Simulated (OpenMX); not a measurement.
# SiO2 (R32) in OpenMX: a series of runs

Runs on SiO2. Level: PBE. Tasks: single point.

All numbers are computed with OpenMX 3.8.5; they aren't measurements. Logs are shortened: lines on timing, memory, paths and dates and some standing lists are left out, and cuts for length are marked.

## 1. The structure

Symmetry: R32, No. 155, trigonal system. The conventional cell has a = 7.844 Å, b = 7.844 Å, c = 7.744 Å, α = 90.00°, β = 90.00°, γ = 120.00°. Si (site symmetry 2) is surrounded by 4 O at 1.59 to 1.60 Å. O (site symmetry 2) is surrounded by 2 Si at 1.59 Å. Around O (site symmetry 2) lie 2 Si at 1.60 Å.

The cell comes from a database or a generator and needn't be the stable form of this composition.

## 2. Single point, PBE

The input, SiO2.dat:

```
System.CurrrentDirectory             ./
System.Name                          SiO2
DATA.PATH                            ./DFT_DATA13
level.of.stdout                      1
level.of.fileout                     0
Species.Number                       2
<Definition.of.Atomic.Species
  Si  Si7.0-s2p2d1           Si_PBE13
  O   O6.0-s2p2d1            O_PBE13
Definition.of.Atomic.Species>

Atoms.Number                         9
Atoms.SpeciesAndCoordinates.Unit     FRAC
<Atoms.SpeciesAndCoordinates
    1  Si    0.2843290800    0.5000000000    0.7156709200   2.000  2.000
    2  Si    0.5000000000    0.7156709200    0.2843290800   2.000  2.000
    3  Si    0.7156709200    0.2843290800    0.5000000000   2.000  2.000
    4  O     0.3335183350    0.6664816650    0.0000000000   3.000  3.000
    5  O     0.6664816650    0.0000000000    0.3335183350   3.000  3.000
    6  O     0.0000000000    0.3335183350    0.6664816650   3.000  3.000
    7  O     0.6905117700    0.5000000000    0.3094882300   3.000  3.000
    8  O     0.5000000000    0.3094882300    0.6905117700   3.000  3.000
    9  O     0.3094882300    0.6905117700    0.5000000000   3.000  3.000
Atoms.SpeciesAndCoordinates>

Atoms.UnitVectors.Unit               Ang
<Atoms.UnitVectors
     3.9218415625    2.2642762819    2.5811795629
    -3.9218415625    2.2642762819    2.5811795629
     0.0000000000   -4.5285525637    2.5811795629
Atoms.UnitVectors>

scf.XcType                           GGA-PBE
scf.SpinPolarization                 off
scf.ElectronicTemperature            580.226
scf.energycutoff                     400.0
scf.maxIter                          100
scf.EigenvalueSolver                 band
scf.Kgrid                            5 5 5
scf.Mixing.Type                      rmm-diisk
scf.Init.Mixing.Weight               0.05
scf.Min.Mixing.Weight                0.001
scf.Max.Mixing.Weight                0.3
scf.Mixing.History                   25
scf.Mixing.StartPulay                8
scf.criterion                        1.0e-8
scf.stress.tensor                    on
MD.Type                              nomd
```

Potentials or basis: OpenMX 2013 PBE set, Si7.0-s2p2d1, O6.0-s2p2d1, grid cutoff 400 Ry.

Command:

```bash
> openmx SiO2.dat -nt 1 > SiO2.std
```

SiO2.out:

```text
Required cutoff energy (Ryd) for 3D-grids = 400.0000
      Used cutoff energy (Ryd) for 3D-grids = 381.5573, 381.5573, 381.5573
  Num. of grids of a-, b-, and c-axes = 60, 60, 60

  Num.Grid1.    60
  Num.Grid2.    60
  Num.Grid3.    60

  Cell_Volume =    928.080050966498 (Bohr^3)
  GridVol     =      0.004296666903 (Bohr^3)
  Cell vectors (bohr) of the grid cell (gtv)
    gtv_a =  0.123520098729,  0.071314362254,  0.081295368353
    gtv_b = -0.123520098729,  0.071314362254,  0.081295368353
    gtv_c =  0.000000000000, -0.142628724504,  0.081295368353
    |gtv_a| =  0.164170307819
    |gtv_b| =  0.164170307819
    |gtv_c| =  0.164170307819

***********************************************************

***********************************************************
                  SCF history at MD= 1
***********************************************************

   SCF=   1  NormRD=  1.000000000000  Uele= -29.651262473003
   SCF=   2  NormRD=  5.496996544311  Uele= -29.134948256472
   SCF=   3  NormRD=  5.478096529515  Uele= -29.120975837470
   SCF=   4  NormRD=  2.785941683665  Uele= -27.139123579588
   SCF=   5  NormRD=  1.325320858819  Uele= -26.009727147302
   SCF=   6  NormRD=  0.884352364632  Uele= -25.711152122899
   SCF=   7  NormRD=  0.635328755350  Uele= -25.651492570309
   SCF=   8  NormRD=  0.453930123372  Uele= -25.652620337662
   SCF=   9  NormRD=  0.030319517856  Uele= -25.720729312860
   SCF=  10  NormRD=  0.006284122493  Uele= -25.698996477891
   SCF=  11  NormRD=  0.000737310056  Uele= -25.696250733998
   SCF=  12  NormRD=  0.000529638654  Uele= -25.696511268302
   SCF=  13  NormRD=  0.000069511829  Uele= -25.696545125749
   SCF=  14  NormRD=  0.000010467136  Uele= -25.696524771119
   SCF=  15  NormRD=  0.000001423092  Uele= -25.696526434665
   SCF=  16  NormRD=  0.000000231324  Uele= -25.696525566131
   SCF=  17  NormRD=  0.000000020300  Uele= -25.696525550144
   SCF=  18  NormRD=  0.000000002102  Uele= -25.696525547870

***********************************************************
        Total energy (Hartree) at MD = 1
***********************************************************

  Uele.        -25.696525547870

  Ukin.         77.165846177822
  UH0.       -1251.715499342739
  UH1.           0.340407142219
  Una.         -94.207251905935
  Unl.          20.941436695333
  Uxc0.        -14.175149237671
  Uxc1.        -14.175149237671
  Ucore.      1165.382776173210
  Uhub.          0.000000000000
  Ucs.           0.000000000000
  Uzs.           0.000000000000
  Uzo.           0.000000000000
  Uef.           0.000000000000
  UvdW           0.000000000000
  Utot.       -110.442583535433

  Note:
[... 19 lines left out ...]
  (see also PRB 72, 045121(2005) for the energy contributions)

  Chemical potential (Hartree)      -0.156250000000

***********************************************************
           Eigenvalues (Hartree) of SCF KS-eq.
***********************************************************

   Chemical Potential (Hatree) =  -0.15625000000000
   Number of States            =  48.00000000000000
   Eigenvalues
              Up-spin           Down-spin

   kloop=0
   k1=  -0.40000 k2=  -0.40000 k3=  -0.40000

    1   -0.97581973431797  -0.97581973431797
    2   -0.97337795796898  -0.97337795796898
    3   -0.95640340987905  -0.95640340987905
    4   -0.92504735462618  -0.92504735462618
    5   -0.91934123557993  -0.91934123557993
    6   -0.91724958300123  -0.91724958300123
[... 22 lines left out ...]
   29    0.10575526623798   0.10575526623798
   30    0.12278390254909   0.12278390254909
   [... 87 higher levels ...]

   kloop=1
   k1=  -0.40000 k2=  -0.40000 k3=  -0.20000

    1   -0.98373745883617  -0.98373745883617
    2   -0.97263677452080  -0.97263677452080
    3   -0.94689421477488  -0.94689421477488
    4   -0.92535887382986  -0.92535887382986
    5   -0.91968112912117  -0.91968112912117
    6   -0.91697457650063  -0.91697457650063
[... 22 lines left out ...]
   29    0.10898864474811   0.10898864474811
   30    0.12450233612669   0.12450233612669
   [... 87 higher levels ...]

   [... 60 further k-points ...]

   kloop=62
   k1=   0.00000 k2=  -0.00000 k3=   0.00000

    1   -1.00446263959853  -1.00446263959853
    2   -0.94393563894964  -0.94393563894964
    3   -0.94393544495807  -0.94393544495807
    4   -0.92682601254474  -0.92682601254474
    5   -0.92002516235282  -0.92002516235282
    6   -0.92002511728812  -0.92002511728812
[... 22 lines left out ...]
   29    0.10074674326695   0.10074674326695
   30    0.11507536146303   0.11507536146303
   [... 87 higher levels ...]

***********************************************************
                   Mulliken populations
***********************************************************

  Total spin moment (muB)   0.000000000

                    Up spin      Down spin     Sum           Diff
      1   Si      1.465261852  1.465261852   2.930523704   0.000000000
      2   Si      1.465261838  1.465261838   2.930523676   0.000000000
      3   Si      1.465261890  1.465261890   2.930523781   0.000000000
      4    O      3.264297150  3.264297150   6.528594300   0.000000000
      5    O      3.264297093  3.264297093   6.528594186   0.000000000
      6    O      3.264297094  3.264297094   6.528594187   0.000000000
      7    O      3.270441011  3.270441011   6.540882022   0.000000000
      8    O      3.270441015  3.270441015   6.540882030   0.000000000
      9    O      3.270441057  3.270441057   6.540882113   0.000000000

 Sum of MulP: up   =    24.00000 down          =    24.00000
              total=    48.00000 ideal(neutral)=    48.00000

  Decomposed Mulliken populations

    1   Si          Up spin      Down spin     Sum           Diff
            multiple
  s           0    0.280048733  0.280048733   0.560097465   0.000000000
   sum over m      0.280048733  0.280048733   0.560097465   0.000000000
  s           1    0.047495879  0.047495879   0.094991759   0.000000000
   sum over m      0.047495879  0.047495879   0.094991759   0.000000000
   sum over m+mul  0.327544612  0.327544612   0.655089224   0.000000000
  px          0    0.182750454  0.182750454   0.365500909   0.000000000
  py          0    0.183729800  0.183729800   0.367459599   0.000000000
  pz          0    0.192176971  0.192176971   0.384353943   0.000000000
   sum over m      0.558657225  0.558657225   1.117314451   0.000000000
  px          1    0.040553566  0.040553566   0.081107133   0.000000000
  py          1    0.039881328  0.039881328   0.079762657   0.000000000
  pz          1    0.035121840  0.035121840   0.070243681   0.000000000
   sum over m      0.115556735  0.115556735   0.231113470   0.000000000
   sum over m+mul  0.674213961  0.674213961   1.348427921   0.000000000
  d3z^2-r^2   0    0.096281983  0.096281983   0.192563967   0.000000000
  dx^2-y^2    0    0.091330661  0.091330661   0.182661323   0.000000000
  dxy         0    0.085356808  0.085356808   0.170713616   0.000000000
  dxz         0    0.090267532  0.090267532   0.180535063   0.000000000
  dyz         0    0.100266294  0.100266294   0.200532589   0.000000000
   sum over m      0.463503279  0.463503279   0.927006558   0.000000000
   sum over m+mul  0.463503279  0.463503279   0.927006558   0.000000000

    2   Si          Up spin      Down spin     Sum           Diff
            multiple
  s           0    0.280048722  0.280048722   0.560097443   0.000000000
   sum over m      0.280048722  0.280048722   0.560097443   0.000000000
  s           1    0.047495894  0.047495894   0.094991788   0.000000000
   sum over m      0.047495894  0.047495894   0.094991788   0.000000000
   sum over m+mul  0.327544616  0.327544616   0.655089231   0.000000000
  px          0    0.182750420  0.182750420   0.365500839   0.000000000
  py          0    0.183729788  0.183729788   0.367459575   0.000000000
  pz          0    0.192176982  0.192176982   0.384353964   0.000000000
   sum over m      0.558657189  0.558657189   1.117314378   0.000000000
  px          1    0.040553568  0.040553568   0.081107136   0.000000000
  py          1    0.039881341  0.039881341   0.079762683   0.000000000
  pz          1    0.035121854  0.035121854   0.070243709   0.000000000
   sum over m      0.115556764  0.115556764   0.231113528   0.000000000
   sum over m+mul  0.674213953  0.674213953   1.348427906   0.000000000
  d3z^2-r^2   0    0.096281975  0.096281975   0.192563951   0.000000000
  dx^2-y^2    0    0.091330657  0.091330657   0.182661314   0.000000000
  dxy         0    0.085356805  0.085356805   0.170713611   0.000000000
  dxz         0    0.090267538  0.090267538   0.180535075   0.000000000
  dyz         0    0.100266294  0.100266294   0.200532589   0.000000000
   sum over m      0.463503270  0.463503270   0.927006539   0.000000000
   sum over m+mul  0.463503270  0.463503270   0.927006539   0.000000000
[... 128 lines left out ...]
  px          0    0.767744413  0.767744413   1.535488827   0.000000000
  py          0    0.811796306  0.811796306   1.623592612   0.000000000
  pz          0    0.848348466  0.848348466   1.696696932   0.000000000
   sum over m      2.427889185  2.427889185   4.855778371   0.000000000
  px          1   -0.007713702 -0.007713702  -0.015427403   0.000000000
  py          1   -0.001657823 -0.001657823  -0.003315645   0.000000000
  pz          1    0.003471560  0.003471560   0.006943119   0.000000000
   sum over m     -0.005899965 -0.005899965  -0.011799929   0.000000000
   sum over m+mul  2.421989221  2.421989221   4.843978441   0.000000000
  d3z^2-r^2   0    0.001002349  0.001002349   0.002004699   0.000000000
  dx^2-y^2    0    0.002538591  0.002538591   0.005077183   0.000000000
  dxy         0    0.002082725  0.002082725   0.004165450   0.000000000
  dxz         0    0.000110011  0.000110011   0.000220021   0.000000000
  dyz         0    0.000830878  0.000830878   0.001661755   0.000000000
   sum over m      0.006564554  0.006564554   0.013129108   0.000000000
   sum over m+mul  0.006564554  0.006564554   0.013129108   0.000000000

    9    O          Up spin      Down spin     Sum           Diff
            multiple
  s           0    0.843346407  0.843346407   1.686692814   0.000000000
   sum over m      0.843346407  0.843346407   1.686692814   0.000000000
  s           1   -0.001459046 -0.001459046  -0.002918092   0.000000000
   sum over m     -0.001459046 -0.001459046  -0.002918092   0.000000000
   sum over m+mul  0.841887361  0.841887361   1.683774722   0.000000000
  px          0    0.833822240  0.833822240   1.667644480   0.000000000
  py          0    0.745718465  0.745718465   1.491436930   0.000000000
  pz          0    0.848348450  0.848348450   1.696696900   0.000000000
   sum over m      2.427889155  2.427889155   4.855778311   0.000000000
  px          1    0.001370113  0.001370113   0.002740225   0.000000000
  py          1   -0.010741678 -0.010741678  -0.021483356   0.000000000
  pz          1    0.003471551  0.003471551   0.006943101   0.000000000
   sum over m     -0.005900015 -0.005900015  -0.011800029   0.000000000
   sum over m+mul  2.421989141  2.421989141   4.843978281   0.000000000
  d3z^2-r^2   0    0.001002349  0.001002349   0.002004698   0.000000000
  dx^2-y^2    0    0.001854791  0.001854791   0.003709581   0.000000000
  dxy         0    0.002766526  0.002766526   0.005533052   0.000000000
  dxz         0    0.001191311  0.001191311   0.002382622   0.000000000
  dyz         0   -0.000250422 -0.000250422  -0.000500844   0.000000000
   sum over m      0.006564555  0.006564555   0.013129109   0.000000000
   sum over m+mul  0.006564555  0.006564555   0.013129109   0.000000000

***********************************************************
       xyz-coordinates (Ang) and forces (Hartree/Bohr)
***********************************************************

<coordinates.forces
  9
    1    Si    -0.84583  -1.46502   3.87177   0.004189790223  0.006797096641  0.000006952570
    2    Si    -0.84583   1.46502   3.87177   0.004189774221 -0.006797106247 -0.000006975436
    3    Si     1.69165   0.00000   3.87177  -0.006645081102 -0.000000018676  0.000000022868
    4     O    -1.30583   2.26428   2.58118  -0.026229059994 -0.000000002528  0.000000001317
    5     O     2.61384  -0.00126   2.58118   0.011922460691  0.022591700510 -0.000799158162
    6     O    -1.30801  -2.26302   2.58118   0.011922438229 -0.022591666629  0.000799156843
    7     O     0.74716   1.29411   3.87177   0.016391939196  0.027893950032 -0.000000190922
    8     O     0.74716  -1.29411   3.87177   0.016391934308 -0.027893949252  0.000000188183
    9     O    -1.49431   0.00000   3.87177  -0.032134188292 -0.000000003844  0.000000002740
coordinates.forces>

***********************************************************
       Fractional coordinates of the final structure
***********************************************************

     1     Si     0.28432908000000   0.50000000000000   0.71567092000000
     2     Si     0.50000000000000   0.71567092000000   0.28432908000000
     3     Si     0.71567092000000   0.28432908000000   0.50000000000000
     4      O     0.33351833500000   0.66648166500000  -0.00000000000000
     5      O     0.66648166500000  -0.00000000000000   0.33351833500000
     6      O    -0.00000000000000   0.33351833500000   0.66648166500000
     7      O     0.69051177000000   0.50000000000000   0.30948823000000
     8      O     0.50000000000000   0.30948823000000   0.69051177000000
     9      O     0.30948823000000   0.69051177000000   0.50000000000000
```

Wall time 3.7 min (1 thread of Intel Xeon Platinum 8488C (Sapphire Rapids), shared host); peak memory 1.2 GiB.

What came out:

| Quantity | Value |
| --- | --- |
| Free energy | -3005.2958 eV |
| Pressure | 15.0 GPa |
| Largest force | 1.664 eV/Å |
| Band gap on the k mesh | 6.62 eV, indirect (least direct gap 6.66 eV) |
| Mulliken charges | Si +1.07; O -0.53, -0.54 e |

Forces in eV/Å, atoms in the order of the input:
```
Si   0.215  0.350  0.000
Si   0.215 -0.350  0.000
Si  -0.342  0.000  0.000
O   -1.349  0.000  0.000
O    0.613  1.162 -0.041
O    0.613 -1.162  0.041
O    0.843  1.434  0.000
O    0.843 -1.434  0.000
O   -1.652  0.000  0.000
```

Caveat: Mulliken charges move with the basis; an odd mesh through Γ misses points on the zone boundary, where band edges often lie; the basis of atomic orbitals isn't converged, which shifts pressures, moduli and gaps; forces of over 1 eV/Å show positions far from the minimum, so gaps and moduli don't describe the material at rest.

(Part 1 of 2 ends here.)
